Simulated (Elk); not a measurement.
Momentum density of NbRu (Pm-3m)

```yaml
crystal:
  lattice:
    - [3.18400, 0.00000, 0.00000]
    - [0.00000, 3.18400, 0.00000]
    - [0.00000, 0.00000, 3.18400]
  atoms:
    - { symbol: Nb, position: [0.00000, 0.00000, 0.00000] }
    - { symbol: Ru, position: [0.50000, 0.50000, 0.50000] }
```

The conventional cell has a = 3.184 Å, b = 3.184 Å, c = 3.184 Å, α = 90.00°, β = 90.00°, γ = 90.00°. Around Nb (atom 1) lie 8 Ru at 2.76 Å. Ru (atom 2) is surrounded by 8 Nb at 2.76 Å.

Computed, not measured; unless marked otherwise by LDA, all-electron APW+lo in Elk 11.2.3 with local patches, scalar-relativistic. k mesh 8×8×8, Fermi-Dirac smearing of 0.027 eV, RKmax 7.5. Cell and positions are as listed in the database, not relaxed.

The momentum density of the 29 electrons in bands (cores left out) is summed up to 8 bohr⁻¹ and integrated over planes: J(p) = ∬ ρ(p) d²p⊥, in electrons a cell per bohr⁻¹, impulse approximation, no correlation correction.

Problem. What are the directional profiles (Cartesian directions)?

Solution. 

```csv
p (bohr⁻¹),J[100],J[110],J[111]
0.00,10.844,10.677,11.079
0.25,10.061,10.431,10.513
0.50,9.599,9.361,9.200
0.75,8.152,7.994,7.990
1.00,6.609,6.490,6.594
1.25,4.725,4.748,4.477
1.50,3.287,3.211,3.467
1.75,2.095,2.180,2.125
2.00,1.557,1.505,1.461
2.25,1.089,1.062,1.080
2.50,0.735,0.737,0.751
2.75,0.469,0.516,0.539
3.00,0.372,0.377,0.360
3.25,0.301,0.299,0.296
3.50,0.248,0.249,0.253
3.75,0.213,0.214,0.216
4.00,0.186,0.189,0.188
```

Problem. How many electrons have |p| along the first direction under 4 bohr⁻¹?

Solution. Twice the area under J[100] is 27.51 (the cutoff trims the planes, and the coarse grid in p adds an error of a per cent or so) of 29; the rest lies at higher momentum, in the tails that orthogonality to the cores and any tightly bound shells give, or beyond the cutoff.

Limits of these numbers: this read-out of Elk was held against a second program or published values on a few crystals only; momentum cutoff trims the tails of tight shells; anisotropy of a metal carries mesh noise.

Timing: the Elk run behind this (2 atoms in its input, one SCF iteration) took 88 s (wall time) on one thread of Arm Neoverse N1. Command: `OMP_NUM_THREADS=1 elk`. The host was shared with other jobs, which can slow a run.
